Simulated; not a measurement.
The elements of this relaxed crystal are hidden behind letters.

```
lattice vectors (Å)
  -1.5510    1.5510    7.1783
   1.5510   -1.5510    7.1783
   1.5510    1.5510   -7.1783
fractional positions
X 0.0000 0.0000 0.0000
X 0.8061 0.8061 0.0000
X 0.1939 0.1939 0.0000
Z 0.6060 0.6060 0.0000
Z 0.3940 0.3940 0.0000
```

Computed with an electronic-structure code, DFT PBE, scalar-relativistic, plane waves, PAW. Cutoff 420 eV, Γ-centred 18×18×18 mesh (5-atom cell), Gaussian smearing of 0.10 eV, no spin polarisation.

- Space group: I4/mmm (No. 139)
- Conventional cell: a = 3.102 Å, c = 14.357 Å
- Volume per atom: 13.81 Å³
- Density: 6.81 g/cm³
- Energy over the elements: −0.68 eV/atom
- Gap on the 18×18×18 mesh of the 5-atom cell: 0 eV (a metal)

Energies are uncorrected and count from the elements' standard states at the same level.

Problem. X is a p-block element of period 3 and Z is a d-block element of period 5. Which elements are they?

Solution. X = Al, Z = Ru, so the formula is Al3Ru2. Density times volume gives a mean mass of 6.81 × 13.81/1.6605 = 56.6 u per atom, and this set has 56.6 u. Al on a site of symmetry 4/mmm is surrounded by 8 Ru at 2.67 Å, 2 Al at 2.78 Å and 4 Al at 3.10 Å; around Al on a site of symmetry 4mm lie 4 Ru at 2.53 Å, 5 Al at 2.72–2.78 Å, 1 Ru at 2.87 Å and 4 Al at 3.10 Å; around Ru lie 8 Al at 2.53–2.67 Å, 1 Al at 2.87 Å and 5 Ru at 3.04–3.10 Å. Other sets within the hints have nearly the same mass, so mass alone doesn't settle it; this one was computed.

Symmetry constrained the relaxation, so the result can be a saddle point.

Wall times with 5 atoms in the input, where recorded: PBE single point (2 runs), 13 to 26 s each; PBE cell relaxation, 4.2 min. They ran on one thread of Intel Xeon at 2.7 GHz. Launch command: `dft run input.yaml --threads 1 --pin off --max-ram 2560MiB --backend cpu --events-out ev --progress --plain --runs-dir out`. The times give a sense of scale, and aren't a controlled comparison. The hosts were shared, and the program was a development build.
